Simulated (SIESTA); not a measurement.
MgS3 under changes of volume

One of the cells (19.096 Å³/atom); the others are scaled copies at fixed shape and fractional positions:

```
S Mg
1.0
     4.25865    0.00000    0.00000
     0.00000    4.86244    0.00000
     0.00000    0.00000    3.68870
S Mg
3 1
Cartesian
  2.1293 2.4312 2.4151
  0.0000 0.0000 1.2735
  2.1293 0.0000 2.0541
  0.0000 2.4312 0.4051
```

The cell comes from a database or a generator and needn't be the stable form of this composition.

| Property | Result |
| --- | --- |
| Program | SIESTA 5.4.2 |
| Functional | PBEsol |
| Potentials or basis | PseudoDojo 0.4 standard (PBEsol files) |
| Basis | DZP (energy shift 0.003 Ry; two zetas on semicore shells) |
| Grid cutoff | 800 Ry |
| Energy shift | 0.003 Ry |
| k mesh | 6 × 6 × 7 |
| Occupations | fermi-dirac, width 0.05 eV |
| Spin | no spin polarisation |

```tsv
volume (Å³/atom)	energy over the lowest point (meV/atom)	pressure (GPa)	largest force (eV/Å)
17.598	?	?	?
17.973	4.40	2.8	0.280
18.347	0.00	1.0	0.221
19.096	2.18	-1.9	0.122
19.470	8.05	-3.1	0.108
19.845	16.67	-4.2	0.095
```

What does the run at 17.598 Å³/atom give?

Energy over the lowest point 12.98 meV/atom; pressure 4.6 GPa; largest force 0.344 eV/Å.

Worked out: A Birch-Murnaghan fit of order 3 (a polynomial in V^(-2/3)) to the other rows has its minimum at 18.60 Å³/atom with B0 = V·E''(V) = 75 GPa and B' = 4.3 at fixed shape and positions, which overstates the stiffness. It gives 13.06 meV/atom at 17.598 Å³/atom, against the run's 12.98, and -dE/dV = 4.7 GPa, against 4.6.

Energies are extrapolated to zero smearing.

Caveats: the basis of atomic orbitals isn't converged, which shifts pressures, moduli and gaps.

Timing: 6 timed runs behind this (PBEsol single point; inputs of 4 atoms) needed 42 to 45 s of wall time each (median 43 s), on one thread of Arm Neoverse V2. Launch command of the longest: `siesta MgS3.fdf > MgS3.out 2>&1`. The hosts were shared, so the times are rough.
